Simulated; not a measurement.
## SnO2 under changes of volume

One of the cells (14.496 Å³/atom); the others are scaled copies at fixed shape and fractional positions:

```
Sn O
1.0
     1.61709    0.93363    4.80059
    -1.61709    0.93363    4.80059
     0.00000   -1.86726    4.80059
Sn O
1 2
Direct
  0.50000 0.50000 0.50000
  0.76283 0.76283 0.76283
  0.23717 0.23717 0.23717
```

Measurements of this composition are mostly on another form, of space group No. 136.

```yaml
Program: an electronic-structure code
Functional: r2SCAN
Potentials_or_basis: all-electron LAPW, scalar-relativistic
Cutoff: 353 eV (chosen from the basis error)
Basis_error_allowed: 0.002 eV/atom
k_mesh: 10 × 10 × 10
Occupations: fermi-dirac, width 0.05 eV
Spin: no spin polarisation
```

| volume (Å³/atom) | energy over the lowest point (meV/atom) | pressure (GPa) | gap on the mesh (eV) | largest force (eV/Å) |
| --- | --- | --- | --- | --- |
| 13.626 | 1.34 | 2.6 | 2.90 | 0.082 |
| 13.916 | 0.00 | -1.1 | 2.74 | 0.178 |
| 14.206 | 4.91 | -4.3 | 2.58 | 0.416 |
| 14.496 | 15.32 | -7.2 | 2.44 | 0.632 |
| 14.785 | 30.66 | -9.7 | 2.30 | 0.830 |
| 15.075 | ? | ? | ? | ? |
| 15.365 | 73.90 | -14.0 | 2.05 | 1.175 |

What does the run at 15.075 Å³/atom give?

Energy over the lowest point 50.36 meV/atom; pressure -12.0 GPa; gap on the mesh 2.18 eV; largest force 1.010 eV/Å.

Worked out: A Birch-Murnaghan fit of order 3 (a polynomial in V^(-2/3)) to the other rows has its minimum at 13.83 Å³/atom with B0 = V·E''(V) = 171 GPa and B' = 4.7 at fixed shape and positions, which overstates the stiffness. It gives 50.34 meV/atom at 15.075 Å³/atom, against the run's 50.36, and -dE/dV = -12.0 GPa, against -12.0. A parabola through the other rows of the gap, of slope -6.53 eV per unit of ln V there, gives 2.17 eV, against the run's 2.18.

Energies are extrapolated to zero smearing.

Caveats: spin-orbit coupling is left out, which moves the levels of the heavy elements; forces of over 1 eV/Å show positions far from the minimum, so gaps and moduli don't describe the material at rest (some runs).

A mesh can miss the band edges.

The runs don't all hold the same shells in valence.

Cost: 7 timed runs behind this (r2SCAN single point; inputs of 3 atoms) took 29 to 35 s of wall time each (median 32 s), on 2 threads of Intel Xeon at 2.7 GHz. Launch command: `dft run input.yaml --threads 2 --pin off --max-ram 6144MiB --backend cpu --events-out ev --progress --plain --runs-dir out`. The hosts were shared with other jobs. The program was a development build.
